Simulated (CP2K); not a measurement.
Crystal: BeSe.

```
Se Be
1.0
     3.58503    0.00000    0.00000
     1.79252    3.10473    0.00000
     1.79252    1.03491    2.92717
Se Be
1 1
Direct
  0.75000 0.75000 0.75000
  0.00000 0.00000 0.00000
```

Program: CP2K 2026.2. Alike in all runs: task band structure; no spin polarisation; cell as given; k mesh 9 × 9 × 9.

Question: Order these runs on this cell by their band gap on the k mesh, lowest first.
A. level PBE; potentials or basis POTENTIAL_UZH Se GTH-PBE-q6, Be GTH-PBE-q4; TZVP-MOLOPT-PBE-GTH basis; smearing fermi-dirac 0.05 eV; EPS_DEFAULT 1.0E-9; NGRIDS 5; points a segment of the path (NPOINTS) 8; bands added on the path 4; CUTOFF of the grids 850 Ry
B. level TB-mBJ; potentials or basis POTENTIAL_UZH Se GTH-PBE-q6, Be GTH-PBE-q4; TZVP-MOLOPT-PBE-GTH basis; smearing fermi-dirac 0.05 eV; EPS_DEFAULT 1.0E-9; NGRIDS 4; points a segment of the path (NPOINTS) 6; bands added on the path 6; CUTOFF of the grids 1250 Ry
C. level r2SCAN; potentials or basis POTENTIAL_UZH Se GTH-SCAN-q6, Be GTH-SCAN-q4; TZVP-MOLOPT-SCAN-GTH basis; smearing fermi-dirac 0.0259 eV; EPS_DEFAULT 1.0E-10; NGRIDS 5; points a segment of the path (NPOINTS) 6; bands added on the path 2; CUTOFF of the grids 1250 Ry

Answer: A (3.47 eV), B (3.82 eV), C (4.04 eV).

Caveats: the basis of atomic orbitals isn't converged, which shifts pressures, moduli and gaps; this is a model potential without an energy functional, so only levels have meaning (some runs).

Wall-clock times with 2 atoms in the input: PBE band structure, 14 s; r2SCAN band structure, 30 s; TB-mBJ band structure, 54 s. They ran on one thread of Intel Xeon 6975P-C (Granite Rapids). Launch command: `OMP_NUM_THREADS=1 cp2k.psmp -i bese_bands.inp -o bese_bands.out`. Each time covers all that its run computed. The hosts were shared, so the times are rough.
